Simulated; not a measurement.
The system is CuO (Tenorite).

```xyz
4
Lattice="2.3447 -1.7134 0.0000 2.3447 1.7134 0.0000 -0.8606 0.0000 5.0594" Properties=species:S:1:pos:R:3 pbc="T T T"
Cu    0.7420   -0.8457    2.5297
Cu    1.1723    0.8457    0.0000
O     1.6421    0.2841    3.8133
O     2.0724   -0.2841    1.2836
```

```yaml
Program: an electronic-structure code
Task: relaxation of cell and atoms
Functional: PBE
Potentials_or_basis: built-in PAW
Cutoff: "420 eV (not typed: the program's choice for these potentials)"
k_mesh: 10 × 10 × 5
Occupations: fermi-dirac, width 0.05 eV
Spin: no spin polarisation
```

At the start: volume 10.16 Å³/atom.

Where does the relaxation end?

It ends after 22 steps and the volume is 11.20 Å³/atom (+10.2 %); space group P4_2/mmc (No. 131, to 0.05 Å).

The path:
| step | energy change (eV) | largest force (eV/Å) | volume (Å³) |
| --- | --- | --- | --- |
| 1 | 0.0000 | 0.7586 | 40.65 |
| 2 | -0.0683 | 0.5764 | 41.96 |
| 3 | -0.1282 | 0.2782 | 42.48 |
| 4 | -0.1546 | 0.0638 | 43.93 |
| 5 | -0.1618 | 0.0062 | 43.55 |
| 6 | -0.1622 | 0.0015 | 43.66 |
| 7 | -0.1622 | 0.0002 | 43.65 |
| 8 | -0.2094 | 0.0019 | 43.65 |
| 9 | -0.2286 | 0.0032 | 44.18 |
| 10 | -0.2335 | 0.0163 | 44.77 |
| 11 | -0.2352 | 0.0019 | 44.55 |
| 12 | -0.2349 | 0.0002 | 44.61 |
| 13 | -0.2350 | 0.0002 | 44.60 |
| 14 | -0.2483 | 0.0020 | 44.60 |
| 15 | -0.2516 | 0.0006 | 44.73 |
| 16 | -0.2520 | 0.0003 | 44.77 |
| 17 | -0.2520 | 0.0002 | 44.78 |
| 18 | -0.2540 | 0.0000 | 44.78 |
| 19 | -0.2544 | 0.0004 | 44.79 |
| 20 | -0.2546 | 0.0004 | 44.79 |
| 21 | -0.2546 | 0.0004 | 44.81 |
| 22 | -0.2547 | 0.0005 | 44.81 |

Final structure:
```xyz
4
Lattice="2.0821 -2.0833 0.1650 2.0821 2.0833 0.1650 -0.4081 0.0000 5.1324" Properties=species:S:1:pos:R:3 pbc="T T T"
Cu    0.8123   -1.0416    2.6563
Cu    1.0163    1.0416    0.0901
O     1.7514    0.0002    4.0219
O     1.9554   -0.0002    1.4557
```

Caveat: the plane-wave basis is chosen anew once the cell has moved, so the energies of steps on either side of that aren't comparable; the pressure holds a Pulay correction of +0.6 GPa for the finite cutoff; the run has no spin polarisation.

Cost: the PBE cell relaxation behind this (4 atoms in its input) took 2.3 min on 2 threads of Intel Xeon Platinum 8559C (Emerald Rapids), with a peak memory of 0.5 GiB. Launch command: `dft run input.yaml --threads 2 --pin off --max-ram 5632MiB --backend cpu --events-out ev --progress --plain --runs-dir out`. The host was shared with other jobs. The program was a development build.
